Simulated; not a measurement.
A 4-atom cell of NaHF2 (C2) from a materials database, relaxed with r2SCAN: the symmetry is C2 (No. 5, monoclinic); conventional cell a = 4.957 Å, b = 5.666 Å, c = 3.139 Å, β = 100.4°, 10.84 Å³ an atom. Na has 6 F at 2.27–2.43 Å; H has 2 F at 1.13 Å; F has 1 H at 1.13 Å and 3 Na at 2.27–2.43 Å. One-shot G0W0@r2SCAN on a 4×4×4 mesh (contour deformation, no spin-orbit coupling), from an r2SCAN gap of 7.553 eV over the mesh points (the G0W0 gap is indirect on the mesh); the number N of bands summed and the screening cutoff rise together. Calculated for a static, non-magnetic cell.

| N | cutoff (eV) | 1000/N | G0W0 gap (eV) |
| --- | --- | --- | --- |
| 82 | 80 | 12.195 | 11.418 |
| 175 | 140 | 5.714 | 11.470 |

Lay a straight line in 1000/N through these rows.
The slope is -0.0080 eV per unit of 1000/N and the intercept 11.516 eV.

Predict the gap at N = 311 (210 eV).
11.516 + (-0.0080) × 3.215 = 11.490 eV; the run gives 11.641 eV, +0.151 eV from the line.

With that run's result added, what limit do the last two rows suggest?
Their slope is (11.641 − 11.470)/(3.215 − 5.714) = -0.0684, which meets 1/N = 0 at 11.86 eV, against 11.516 eV from the first line. The slope steepens, so 1/N isn't yet asymptotic and the true limit probably lies higher still; the k mesh isn't extrapolated.

Run times: 3 timed runs behind this (inputs of 4 atoms) took 34 s to 6.8 min of wall time each, on 2 threads of Intel Xeon Platinum 8259CL (Skylake/Cascade Lake). Launch command: `dft run input.yaml --threads 2 --pin off --max-ram 3686MiB --backend cpu --events-out ev --progress --plain --runs-dir out`. The hosts were shared with other jobs. The program was a development build.
